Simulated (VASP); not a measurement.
# HoAs (Fm-3m) in VASP: notebook, part 6 of 6

VASP 6.6.1. The steps go on from the part before.

### Step 63. Equation of state, PBE, collinear spin, ferromagnetic start, 23.28 Å³/atom

File INCAR:

```
SYSTEM = HoAs
PREC = Normal
ENCUT = 460
EDIFF = 1E-4
ISMEAR = 0
SIGMA = 0.05
LREAL = Auto
LASPH = .TRUE.
NELM = 100
ALGO = Normal
ISIF = 2
LWAVE = .FALSE.
LCHARG = .FALSE.
ISPIN = 2
MAGMOM = 4 0
LORBIT = 11
LMAXMIX = 6
GGA = PE
ADDGRID = .FALSE.
```

File KPOINTS:

```
Automatic mesh
0
G
  5 5 5
  0 0 0
```

File POSCAR:

```
HoAs
1.0
    0.0000000000      2.8553616442      2.8553616442
    2.8553616442      0.0000000000      2.8553616442
    2.8553616442      2.8553616442      0.0000000000
Ho As
1 1
Direct
    0.5000000000      0.5000000000      0.5000000000
    0.0000000000      0.0000000000      0.0000000000
```

Potentials or basis: VASP PAW PBE potentials, release 64 (Ho, As).

Command:

```console
> cat potpaw_PBE.64/Ho/POTCAR potpaw_PBE.64/As/POTCAR > POTCAR
> mpirun -np 1 vasp_std > vasp.out
```

Wall time 54 s (1 thread of Intel Xeon 6975P-C (Granite Rapids), shared host); peak memory 0.16 GiB.

These settings aren't checked as converged: the numbers below hold their error.

What came out:

| Property | Result |
| --- | --- |
| Free energy | -13.9455 eV |
| Pressure | 5.0 GPa |
| Band gap on the k mesh | none (metal or under the smearing width) |
| Net moment | 3.93 μB per cell |
| Site moments | Ho +3.74; As +0.02 μB |
| Valence electrons inside the program's atomic spheres | Ho 18.48; As 2.90 |

Caveat: the k mesh is coarse (spacing up to 0.38 Å⁻¹), so the values aren't converged; the magnetic or orbital state may not be the lowest; spin-orbit coupling is left out, which moves the levels of the heavy elements; without U or exact exchange the f levels are misplaced, which can close gaps and shift moments and volumes.

### Step 64. Equation of state, PBE, collinear spin, ferromagnetic start, 24.72 Å³/atom

INCAR is that of step 63.

KPOINTS is that of step 63.

File POSCAR:

```
HoAs
1.0
    0.0000000000      2.9130612634      2.9130612634
    2.9130612634      0.0000000000      2.9130612634
    2.9130612634      2.9130612634      0.0000000000
Ho As
1 1
Direct
    0.5000000000      0.5000000000      0.5000000000
    0.0000000000      0.0000000000      0.0000000000
```

Command:

```console
> cat potpaw_PBE.64/Ho/POTCAR potpaw_PBE.64/As/POTCAR > POTCAR
> mpirun -np 1 vasp_std > vasp.out
```

Run time: 42 s. Hardware: 1 thread of Intel Xeon 6975P-C (Granite Rapids), shared host; peak memory 0.16 GiB.

These settings aren't checked as converged: the numbers below hold their error.

Results:

| Property | Result |
| --- | --- |
| Free energy | -14.0004 eV |
| Pressure | -1.6 GPa |
| Band gap on the k mesh | none (metal or under the smearing width) |
| Net moment | 3.84 μB per cell |
| Site moments | Ho +3.73; As +0.02 μB |
| Valence electrons inside the program's atomic spheres | Ho 18.41; As 2.89 |

Caveat: the k mesh is coarse (spacing up to 0.37 Å⁻¹), so the values aren't converged; the magnetic or orbital state may not be the lowest; spin-orbit coupling is left out, which moves the levels of the heavy elements; without U or exact exchange the f levels are misplaced, which can close gaps and shift moments and volumes.

### Step 65. Equation of state, PBE, collinear spin, ferromagnetic start, 23.28 Å³/atom

INCAR, as its differences from that of step 64:

```diff
@@ -1,8 +1,8 @@
 SYSTEM = HoAs
-PREC = Normal
-ENCUT = 460
-EDIFF = 1E-4
+PREC = Accurate
+ENCUT = 340
+EDIFF = 1E-6
 ISMEAR = 0
 SIGMA = 0.05
-LREAL = Auto
+LREAL = .FALSE.
 LASPH = .TRUE.
```

File KPOINTS:

```
Automatic mesh
0
G
  6 6 6
  0 0 0
```

File POSCAR:

```
HoAs
1.0
    0.0000000000      2.8553616442      2.8553616442
    2.8553616442      0.0000000000      2.8553616442
    2.8553616442      2.8553616442      0.0000000000
Ho As
1 1
Direct
    0.5000000000      0.5000000000      0.5000000000
    0.0000000000      0.0000000000      0.0000000000
```

Command:

```console
> cat potpaw_PBE.64/Ho/POTCAR potpaw_PBE.64/As/POTCAR > POTCAR
> mpirun -np 1 vasp_std > vasp.out
```

Run time: 59 s. Hardware: 1 thread of Intel Xeon 6975P-C (Granite Rapids), shared host; peak memory 0.15 GiB.

The run converged, but a check on its numbers failed (symmetry, net force, bounds or a known fault of this set-up), so they aren't taken as properties of the crystal.

Caveat: the cutoff lies under the usual one of these potentials, so the numbers hold a large basis-set error; the magnetic or orbital state may not be the lowest; spin-orbit coupling is left out, which moves the levels of the heavy elements; without U or exact exchange the f levels are misplaced, which can close gaps and shift moments and volumes.

### Step 66. Equation of state, PBE, collinear spin, ferromagnetic start, 24.72 Å³/atom

INCAR is that of step 65.

KPOINTS is that of step 65.

File POSCAR:

```
HoAs
1.0
    0.0000000000      2.9130612634      2.9130612634
    2.9130612634      0.0000000000      2.9130612634
    2.9130612634      2.9130612634      0.0000000000
Ho As
1 1
Direct
    0.5000000000      0.5000000000      0.5000000000
    0.0000000000      0.0000000000      0.0000000000
```

Potentials or basis: VASP PAW PBE potentials, release 64 (Ho, As).

Command:

```console
> cat potpaw_PBE.64/Ho/POTCAR potpaw_PBE.64/As/POTCAR > POTCAR
> mpirun -np 1 vasp_std > vasp.out
```

It took 54 s on 1 thread of Intel Xeon 6975P-C (Granite Rapids), shared host; peak memory 0.16 GiB.

The run converged, but a check on its numbers failed (symmetry, net force, bounds or a known fault of this set-up), so they aren't taken as properties of the crystal.

Caveat: the cutoff lies under the usual one of these potentials, so the numbers hold a large basis-set error; the magnetic or orbital state may not be the lowest; spin-orbit coupling is left out, which moves the levels of the heavy elements; without U or exact exchange the f levels are misplaced, which can close gaps and shift moments and volumes.

### Step 67. Equation of state, PBE, collinear spin, ferromagnetic start, 23.28 Å³/atom

INCAR, as its differences from that of step 66:

```diff
@@ -2,3 +2,3 @@
 PREC = Accurate
-ENCUT = 340
+ENCUT = 520
 EDIFF = 1E-6
```

File KPOINTS:

```
Automatic mesh
0
G
  5 5 5
  0 0 0
```

File POSCAR:

```
HoAs
1.0
    0.0000000000      2.8553616442      2.8553616442
    2.8553616442      0.0000000000      2.8553616442
    2.8553616442      2.8553616442      0.0000000000
Ho As
1 1
Direct
    0.5000000000      0.5000000000      0.5000000000
    0.0000000000      0.0000000000      0.0000000000
```

Command:

```console
> cat potpaw_PBE.64/Ho/POTCAR potpaw_PBE.64/As/POTCAR > POTCAR
> mpirun -np 1 vasp_std > vasp.out
```

Wall time 1.8 min (1 thread of Intel Xeon 6975P-C (Granite Rapids), shared host); peak memory 0.2 GiB.

The run converged, but some of its settings lie outside the range that counts as converged, so its numbers aren't taken as properties of the crystal.

Results:

* Free energy: -13.9485 eV
* Pressure: 5.1 GPa
* Band gap on the k mesh: none (metal or under the smearing width)
* Net moment: 3.92 μB per cell
* Site moments: Ho +3.75; As +0.02 μB
* Valence electrons inside the program's atomic spheres: Ho 18.47; As 2.90

Caveat: the k mesh is coarse (spacing up to 0.38 Å⁻¹), so the values aren't converged; the magnetic or orbital state may not be the lowest; spin-orbit coupling is left out, which moves the levels of the heavy elements; without U or exact exchange the f levels are misplaced, which can close gaps and shift moments and volumes.
